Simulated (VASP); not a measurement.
## MnNi3 under changes of volume

One of the cells (10.768 Å³/atom); the others are scaled copies at fixed shape and fractional positions:

```
Ni Mn
1.0
     3.50530    0.00000    0.00000
     0.00000    3.50530    0.00000
     0.00000    0.00000    3.50530
Ni Mn
3 1
Direct
  0.50000 0.50000 0.00000
  0.50000 0.00000 0.50000
  0.00000 0.50000 0.50000
  0.00000 0.00000 0.00000
```

* Program: VASP 6.6.1
* Functional: PBEsol
* Potentials or basis: VASP PAW PBE potentials, release 64 (Ni, Mn_pv)
* Cutoff: 520 eV
* k mesh: 6 × 6 × 6
* Occupations: fermi-dirac, width 0.05 eV
* Spin: collinear spin, ferromagnetic start
* Starting moments: [1.0, 1.0, 1.0, 4.0] μB

```csv
volume (Å³/atom),energy over the lowest point (meV/atom),pressure (GPa),moment (μB per cell)
10.337,12.28,8.9,4.21
10.552,3.21,4.2,4.36
10.768,0.00,0.0,4.47
10.983,?,?,?
11.198,9.41,-7.2,4.64
```

What does the run at 10.983 Å³/atom give?

Energy over the lowest point 2.23 meV/atom; pressure -3.8 GPa; moment 4.57 μB per cell.

Worked out: A Birch-Murnaghan fit of order 2 (a polynomial in V^(-2/3)) to the other rows has its minimum at 10.78 Å³/atom with B0 = V·E''(V) = 200 GPa. It gives 2.28 meV/atom at 10.983 Å³/atom, against the run's 2.23, and -dE/dV = -3.6 GPa, against -3.8. A parabola through the other rows of the moment, of slope 0.385 μB per Å³/atom there, gives 4.57 μB, against the run's 4.57.

Energies are extrapolated to zero smearing.

Caveats: the PAW data sets were made with another functional, which shifts forces and pressure a little.

Run times: 4 timed runs behind this (PBEsol equation of state; inputs of 4 atoms) took 34 to 38 s of wall time each, on 2 MPI ranks of Intel Xeon Platinum 8259CL (Skylake/Cascade Lake). Launch command: `mpirun -np 2 vasp_std > vasp.out`. The hosts were shared with other jobs.
